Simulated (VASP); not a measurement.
# HfS2 (P-3m1) in VASP: a series of runs

The runs below take HfS2 through relaxation of cell and atoms, with LDA, PBEsol.

Program: VASP 6.6.1. These are calculated values, not measurements. Logs are shortened: lines on timing, memory, paths and dates and some standing lists are left out, and cuts for length are marked.

## Step 1: The crystal as given

Symmetry: P-3m1, No. 164, trigonal system. The conventional cell has a = 3.640 Å, b = 3.640 Å, c = 6.056 Å, α = 90.00°, β = 90.00°, γ = 120.00°. Hf (site symmetry -3m) has 6 S at 2.54 Å as nearest neighbours. S (site symmetry 3m) is surrounded by 3 Hf at 2.54 Å.

The cell is a database's computed one.

## Step 2: Relaxation of cell and atoms, LDA

Input file INCAR:

```
SYSTEM = HfS2
  ALGO = Fast
  EDIFF = 1E-6
  EDIFFG = -0.01
  ENCUT = 600
  GGA = CA
  IBRION = 2
  ISIF = 3
  ISMEAR = -1
  LASPH = .True.
  LCHARG = .False.
  LREAL = .False.
  LWAVE = .False.
  NELM = 60
  NSW = 60
  PREC = Accurate
  SIGMA = 0.05
```

Input file KPOINTS:

```
k-points
0
Gamma
  8 8 5
  0 0 0
```

Input file POSCAR:

```
HfS2
1.0
    3.6396641800      0.0000000000      0.0000000000
   -1.8198320900      3.1520416411      0.0000000000
    0.0000000000      0.0000000000      6.0555624700
Hf S
1 2
Direct
    0.0000000000      0.0000000000      0.0000000000
    0.3333333333      0.6666666667      0.2360479500
    0.6666666667      0.3333333333      0.7639520500
```

Potentials or basis: VASP PAW LDA potentials, release 64 (Hf_pv, S).

Launch:

```bash
cat potpaw_LDA.64/Hf_pv/POTCAR potpaw_LDA.64/S/POTCAR > POTCAR
mpirun -np 1 vasp_std > vasp.out
```

OUTCAR:

```text
SYSTEM = HfS2
   EDIFF = 1E-6
   EDIFFG = -0.01
   ENCUT = 600
   GGA = CA
   IBRION = 2
   ISIF = 3
   ISMEAR = -1
   LASPH = .True.
   LREAL = .False.
   NELM = 60
   NSW = 60
   PREC = Accurate

 ion  position               nearest neighbor table
   1  0.000  0.000  0.000-   2 2.54   3 2.54   2 2.54   3 2.54   3 2.54   2 2.54
   2  0.333  0.667  0.236-   1 2.54   1 2.54   1 2.54
   3  0.667  0.333  0.764-   1 2.54   1 2.54   1 2.54

  LATTYP: Found a hexagonal cell.
 ALAT       =     3.6396641800
 C/A-ratio  =     1.6637695596

  Lattice vectors:

 A1 = (   3.6396641800,   0.0000000000,   0.0000000000)
 A2 = (  -1.8198320900,   3.1520416411,   0.0000000000)
 A3 = (   0.0000000000,   0.0000000000,   6.0555624700)

Analysis of symmetry for initial positions (statically):
=====================================================================
 Subroutine PRICEL returns:
 Original cell was already a primitive cell.

 Routine SETGRP: Setting up the symmetry group for a
 hexagonal supercell.

 Subroutine GETGRP returns: Found 12 space group operations
 (whereof 12 operations were pure point group operations)
 out of a pool of 24 trial point group operations.

The static configuration has the point symmetry D_3d.

Analysis of symmetry for dynamics (positions and initial velocities):
=====================================================================
 Subroutine PRICEL returns:
 Original cell was already a primitive cell.

 Routine SETGRP: Setting up the symmetry group for a
 hexagonal supercell.

 Subroutine GETGRP returns: Found 12 space group operations
 (whereof 12 operations were pure point group operations)
 out of a pool of 24 trial point group operations.

The dynamic configuration has the point symmetry D_3d.

 Subroutine INISYM returns: Found 12 space group operations
 (whereof 12 operations are pure point group operations),
 and found     1 'primitive' translations

----------------------------------------------------------------------------------------

                                     Primitive cell

  volume of cell :      69.4717

  direct lattice vectors                    reciprocal lattice vectors
     3.639664180  0.000000000  0.000000000     0.274750623  0.158627346  0.000000000
    -1.819832090  3.152041641  0.000000000     0.000000000  0.317254692  0.000000000
     0.000000000  0.000000000  6.055562470     0.000000000  0.000000000  0.165137426

  length of vectors
     3.639664180  3.639664180  6.055562470     0.317254692  0.317254692  0.165137426

  position of ions in fractional coordinates (direct lattice)
     0.000000000  0.000000000  0.000000000
     0.333333333  0.666666667  0.236047950
     0.666666667  0.333333333  0.763952050

  ion indices of the primitive-cell ions
   primitive index   ion index
                 1           1
                 2           2
                 3           3

----------------------------------------------------------------------------------------

 KPOINTS: k-points

Automatic generation of k-mesh.
 Grid dimensions read from file:
 generate k-points for:    8    8    5

 Generating k-lattice:

  Cartesian coordinates                     Fractional coordinates (reciprocal lattice)
     0.034343828  0.019828418  0.000000000     0.125000000  0.000000000  0.000000000
     0.000000000  0.039656836  0.000000000     0.000000000  0.125000000  0.000000000
     0.000000000  0.000000000  0.033027485     0.000000000  0.000000000  0.200000000

  Length of vectors
     0.039656836  0.039656836  0.033027485

  Shift w.r.t. Gamma in fractional coordinates (k-lattice)
     0.000000000  0.000000000  0.000000000

 Subroutine IBZKPT returns following result:
 ===========================================

 Found     40 irreducible k-points:

 Following reciprocal coordinates:
            Coordinates               Weight
  0.000000  0.000000  0.000000      1.000000
  0.125000 -0.000000  0.000000      6.000000
  0.250000 -0.000000  0.000000      6.000000
  0.375000 -0.000000  0.000000      6.000000
  0.500000 -0.000000  0.000000      3.000000
  0.125000  0.125000  0.000000      6.000000
[... 16 lines left out ...]
 -0.125000  0.500000  0.200000     12.000000
  0.250000  0.250000  0.200000     12.000000
 [... further k-points ...]
   k-points           NKPTS =     40   k-points in BZ     NKDIM =     40   number of bands    NBANDS=     15
   number of dos      NEDOS =    301   number of ions     NIONS =      3
   total plane-waves  NPLWV =  43200
   dimension x,y,z NGX =    30 NGY =   30 NGZ =   48
   dimension x,y,z NGXF=    60 NGYF=   60 NGZF=   96
   ions per type =               1   2
   NGX,Y,Z   is equivalent  to a cutoff of  13.70, 13.70, 13.18 a.u.
   NGXF,Y,Z  is equivalent  to a cutoff of  27.41, 27.41, 26.36 a.u.
 SYSTEM =  HfS2
   PREC   = accura    normal or accurate (medium, high low for compatibility)
   ISTART =      0    job   : 0-new  1-cont  2-samecut
   ICHARG =      2    charge: 1-file 2-atom 10-const
   ISPIN  =      1    spin polarized calculation?
   LNONCOLLINEAR =      F non collinear calculations
   LSORBIT =      F    spin-orbit coupling
   LASPH  =      T    aspherical Exc in radial PAW
   ENCUT  =  600.0 eV  44.10 Ry    6.64 a.u.   7.27  7.27 12.09*2*pi/ulx,y,z
   NELM   =     60;   NELMIN=  2; NELMDL= -5     # of ELM steps
   EDIFF  = 0.1E-05   stopping-criterion for ELM
   LREAL  =      F    real-space projection
   EDIFFG = -.1E-01   stopping-criterion for IOM
   NSW    =     60    number of steps for IOM
   IBRION =      2    ionic relax: 0-MD 1-quasi-New 2-CG
   NFREE  =      1    steps in history (QN), initial steepest desc. (CG)
   ISIF   =      3    stress and relaxation
   ISYM   =      2    0-nonsym 1-usesym 2-fastsym
   POTIM  = 0.5000    time-step for ionic-motion
   TEBEG  =    0.0;   TEEND  =   0.0 temperature during run
   PSTRESS=    0.0 pullay stress
   NELECT =      22.0000    total number of electrons
   NUPDOWN=      -1.0000    fix difference up-down
   EMIN   =  10.00;   EMAX   =-10.00  energy-range for DOS
   EFERMI =   0.00;   METHOD = LEGACY
   ISMEAR =    -1;   SIGMA  =   0.05  broadening in eV -4-tet -1-fermi 0-gaus
   EFERMI_NEDOS =   21; number of points for ismear=-14 and -15
   IALGO  =     68    algorithm
   IMIX   =      4    mixing-type and parameters
     AMIX     =   0.40;   BMIX     =  1.00
     AMIX_MAG =   1.60;   BMIX_MAG =  1.00
  volume/ion in A,a.u.               =      23.16       156.27
  Fermi-wavevector in a.u.,A,eV,Ry     =   1.115869  2.108686 16.941474  1.245163
  Thomas-Fermi vector in A             =   2.252478
   LORBIT       =      0    0 simple, 1 ext, 2 COOP (PROOUT), +10 PAW based schemes
   GGA     = CA    functional components
   LHFCALC =     F    Hartree Fock is set to
   AEXX    =    0.0000 exact exchange contribution
   IVDW    =     0    specifies the selected vdW correction
   LEPSILON=     F    determine dielectric tensor
   LRPA    =     F    only Hartree local field effects (RPA)
 conjugate gradient relaxation of ions
 non-spin polarized calculation
 RMM-DIIS sequential band-by-band and
  energy-cutoff  :      600.00
  volume of cell :       69.47
 maximum number of plane-waves:      2346
 NGX is ok and might be reduce to    30
   NGX = 15   NGY = 15   NGZ = 25

--------------------------------------- Ionic step        1  -------------------------------------------

 number of electron      22.0000001 magnetization

 Free energy of the ion-electron system (eV)
  ---------------------------------------------------
  ext. energy  EPLUGINS =         0.00000000
  ---------------------------------------------------
  free energy    TOTEN  =       -24.80687313 eV

  energy without entropy =      -24.80687135  energy(sigma->0) =      -24.80687224

 E-fermi :   3.2694     XC(G=0):  -9.7749

 val. band max:        2.7392832846   @ k =   0.1250  -0.0000   0.0000
 cond. band min:       3.7991114806   @ k =   0.5000  -0.0000   0.4000
 fundamental gap:      1.0598281961
 Fermi energy:         3.2693547265

 k-point     1 :       0.0000    0.0000    0.0000
  band No.  band energies     occupation
      1     -27.8125      2.00000
      2     -27.7039      2.00000
      3     -27.7039      2.00000
      4     -10.2031      2.00000
      5      -8.5212      2.00000
      6      -1.8705      2.00000
      7      -0.0309      2.00000
      8      -0.0309      2.00000
      9       2.6714      1.99999
     10       2.7126      1.99997
     11       2.7126      1.99997
     12       4.6090      0.00000
[... 950 lines left out ...]
      1     -27.3564      2.00000
      2     -27.2630      2.00000
      3     -27.2370      2.00000
      4      -8.4908      2.00000
      5      -8.3984      2.00000
      6      -1.1057      2.00000
      7      -0.5640      2.00000
      8       0.2179      2.00000
      9       0.6963      2.00000
     10       0.9411      2.00000
     11       1.8198      2.00000
     12       5.5833      0.00000
     13       6.2408      0.00000
     14       7.2275      0.00000
     15       8.4674      0.00000

 [... further k-points ...]

[... ionic steps 4 to 19 ...]

--------------------------------------- Ionic step       20  -------------------------------------------

 number of electron      22.0000001 magnetization

------------------------ aborting loop because EDIFF is reached ----------------------------------------

  FORCE on cell =-STRESS in cart. coord.  units (eV):
  Direction    XX          YY          ZZ          XY          YZ          ZX
  --------------------------------------------------------------------------------------
  -------------------------------------------------------------------------------------
  Total        0.0373452      0.0373452     -0.0514939      0.0000000      0.0000000     -0.0000000
  in kB        0.9619845      0.9619845     -1.3264445      0.0000000      0.0000000     -0.0000000
  external PRESSURE =       0.1991748 kB  Pullay stress =       0.0000000 kB
[... 59 lines left out ...]
  energy  without entropy=      -24.8771864545  energy(sigma->0) =      -24.87720386

--------------------------------------- Ionic step       22  -------------------------------------------

 number of electron      22.0000001 magnetization

 Free energy of the ion-electron system (eV)
  ---------------------------------------------------
  ext. energy  EPLUGINS =         0.00000000
  ---------------------------------------------------
  free energy    TOTEN  =       -24.87726146 eV

  energy without entropy =      -24.87722712  energy(sigma->0) =      -24.87724429

 E-fermi :   4.3352     XC(G=0): -10.3628

 val. band max:        4.0325247216   @ k =   0.0000   0.0000   0.0000
 cond. band min:       4.6893677685   @ k =   0.5000  -0.0000   0.4000
 fundamental gap:      0.6568430469
 Fermi energy:         4.3351779928

 k-point     1 :       0.0000    0.0000    0.0000
  band No.  band energies     occupation
      1     -26.5990      2.00000
      2     -26.4690      2.00000
      3     -26.4690      2.00000
      4      -9.5008      2.00000
      5      -7.4972      2.00000
      6      -1.3678      2.00000
      7       0.9962      2.00000
      8       0.9962      2.00000
      9       3.8777      1.99979
     10       3.8777      1.99979
     11       4.0325      1.99531
     12       5.7312      0.00000
[... 447 lines left out ...]
  FREE ENERGIE OF THE ION-ELECTRON SYSTEM (eV)
  ---------------------------------------------------
  free  energy   TOTEN  =       -24.8772614634 eV

  energy  without entropy=      -24.8772271198  energy(sigma->0) =      -24.87724429

 reached required accuracy - stopping structural energy minimisation
```

Run time: 10 min. Hardware: 1 thread of Intel Xeon Platinum 8488C (Sapphire Rapids), shared host; peak memory 0.22 GiB.

Results:

```yaml
Free_energy: -24.8773 eV
Relaxed_volume: 20.74 Å³/atom
Relaxed_cell: a = 3.555 Å, b = 3.555 Å, c = 5.685 Å, α = 90.00°, β = 90.00°, γ = 120.00°
Space_group_after_relaxing_to_0.05_Å: P-3m1 (No. 164)
Energy_gained_by_relaxing: 23.5 meV/atom
Ionic_steps: 22
Pressure_after_relaxing: 0.0 GPa
Band_gap_on_the_k_mesh: 0.66 eV, indirect (least direct gap 1.62 eV)
```

Stress tensor (GPa, compression positive):
```
 0.04  0.00  0.00
 0.00  0.04  0.00
 0.00  0.00 -0.06
```

The path:
| step | energy change (eV) | largest force (eV/Å) | pressure (GPa) | volume (Å³) |
| --- | --- | --- | --- | --- |
| 1 | 0.0000 | 0.2511 | -4.20 | 69.47 |
| 2 | 0.0295 | 1.0590 | 6.26 | 63.54 |
| 3 | -0.0391 | 0.2728 | -0.14 | 66.83 |
| 4 | -0.0454 | 0.1829 | -0.19 | 66.45 |
| 5 | -0.0484 | 0.0817 | -0.23 | 66.03 |
| 6 | -0.0485 | 0.0570 | -0.25 | 65.93 |
| 7 | -0.0521 | 0.0864 | 0.01 | 65.37 |
| 8 | -0.0600 | 0.1737 | 0.92 | 63.70 |
| 9 | -0.0540 | 0.3428 | 3.25 | 60.39 |
| 10 | -0.0612 | 0.2491 | 1.60 | 62.65 |
| 11 | -0.0622 | 0.2347 | 1.58 | 62.59 |
| 12 | -0.0648 | 0.1927 | 1.34 | 62.41 |
| 13 | -0.0685 | 0.1101 | 0.89 | 62.05 |
| 14 | -0.0687 | 0.0553 | 0.11 | 61.33 |
| 15 | -0.0698 | 0.0242 | 0.49 | 61.67 |
| 16 | -0.0700 | 0.0170 | 0.38 | 61.80 |
| 17 | -0.0703 | 0.0053 | 0.08 | 62.15 |
| 18 | -0.0703 | 0.0082 | 0.05 | 62.19 |
| 19 | -0.0703 | 0.0095 | 0.02 | 62.21 |
| 20 | -0.0703 | 0.0072 | 0.02 | 62.20 |
| 21 | -0.0703 | 0.0042 | 0.02 | 62.20 |
| 22 | -0.0704 | 0.0010 | 0.00 | 62.21 |

Final structure:
```
Hf S
1.0
     3.55475    0.00000    0.00000
    -1.77737    3.07850    0.00000
     0.00000    0.00000    5.68499
Hf S
1 2
Direct
  0.00000 0.00000 0.00000
  0.33333 0.66667 0.25399
  0.66667 0.33333 0.74601
```

Caveat: spin-orbit coupling is left out, which moves the levels of the heavy elements; an odd mesh through Γ misses points on the zone boundary, where band edges often lie.

## Step 3: Relaxation of cell and atoms, PBEsol

Input file INCAR:

```
PREC = Accurate
ENCUT = 600
EDIFF = 1E-7
ISMEAR = -1
SIGMA = 0.05
LREAL = F
LASPH = T
NELM = 80
ALGO = Normal
ISIF = 3
LWAVE = F
LCHARG = F
GGA = PS
IBRION = 2
NSW = 40
EDIFFG = -0.01
```

Input file KPOINTS:

```
Automatic mesh
0
Gamma
  8 8 5
```

POSCAR is that of step 2.

Potentials or basis: VASP PAW PBE potentials, release 64 (Hf_pv, S).

Launch:

```bash
cat potpaw_PBE.64/Hf_pv/POTCAR potpaw_PBE.64/S/POTCAR > POTCAR
mpirun -np 1 vasp_std > vasp.out
```

Wall time 7.2 min (1 thread of Intel Xeon Platinum 8488C (Sapphire Rapids), shared host); peak memory 0.23 GiB.

It converged, with:

```
Free energy                            : -24.0651 eV
Relaxed volume                         : 22.04 Å³/atom
Relaxed cell                           : a = 3.588 Å, b = 3.588 Å, c = 5.930 Å, α = 90.00°, β = 90.00°, γ = 120.00°
Space group after relaxing (to 0.05 Å) : P-3m1 (No. 164)
Energy gained by relaxing              : 5.1 meV/atom
Ionic steps                            : 13
Pressure after relaxing                : 0.0 GPa
Largest force after relaxing           : 0.009 eV/Å
Band gap on the k mesh                 : 0.97 eV, indirect (least direct gap 1.79 eV)
```

Forces on the atoms (eV/Å):
```
Hf   0.000  0.000  0.000
S    0.000  0.000 -0.009
S    0.000  0.000  0.009
```

The path:
```csv
step,energy change (eV),largest force (eV/Å),pressure (GPa),volume (Å³)
1,0.0000,0.0677,-1.90,69.47
2,0.0005,0.4318,2.43,66.75
3,-0.0100,0.1725,0.16,68.10
4,-0.0133,0.0721,0.02,67.97
5,-0.0137,0.0233,-0.05,67.91
6,-0.0138,0.0248,-0.03,67.84
7,-0.0141,0.0291,0.03,67.63
8,-0.0146,0.0381,0.14,67.20
9,-0.0150,0.0560,0.39,66.35
10,-0.0151,0.0531,0.38,66.34
11,-0.0152,0.0442,0.32,66.31
12,-0.0153,0.0263,0.21,66.24
13,-0.0154,0.0093,0.00,66.11
```

Final structure:
```cif
data_structure
_symmetry_space_group_name_H-M 'P 1'
_symmetry_Int_Tables_number 1
_cell_length_a 3.5877
_cell_length_b 3.5877
_cell_length_c 5.9303
_cell_angle_alpha 90.000
_cell_angle_beta 90.000
_cell_angle_gamma 120.000
_cell_volume 66.11
loop_
_atom_site_label
_atom_site_type_symbol
_atom_site_fract_x
_atom_site_fract_y
_atom_site_fract_z
_atom_site_occupancy
Hf1 Hf 0.00000 0.00000 0.00000 1
S1 S 0.33333 0.66667 0.24411 1
S2 S 0.66667 0.33333 0.75589 1
```

Levels at points of the mesh, in eV from the valence-band top:
| k point | band 8 | band 9 | band 10 | band 11 | band 12 | band 13 | band 14 | band 15 |
| --- | --- | --- | --- | --- | --- | --- | --- | --- |
| (0.00, 0.00, 0.00) | -2.76 | -0.04 | 0.00 | 0.00 | 1.96 | 1.96 | 2.51 | 5.51 |
| (0.50, 0.00, 0.00) | -2.60 | -2.48 | -1.98 | -1.26 | 1.13 | 4.15 | 4.23 | 6.22 |

Caveat: the PAW data sets were made with another functional, which shifts forces and pressure a little; spin-orbit coupling is left out, which moves the levels of the heavy elements; an odd mesh through Γ misses points on the zone boundary, where band edges often lie; this functional lacks dispersion, which binds the layers, so the pressure and a relaxed spacing across them are unreliable.
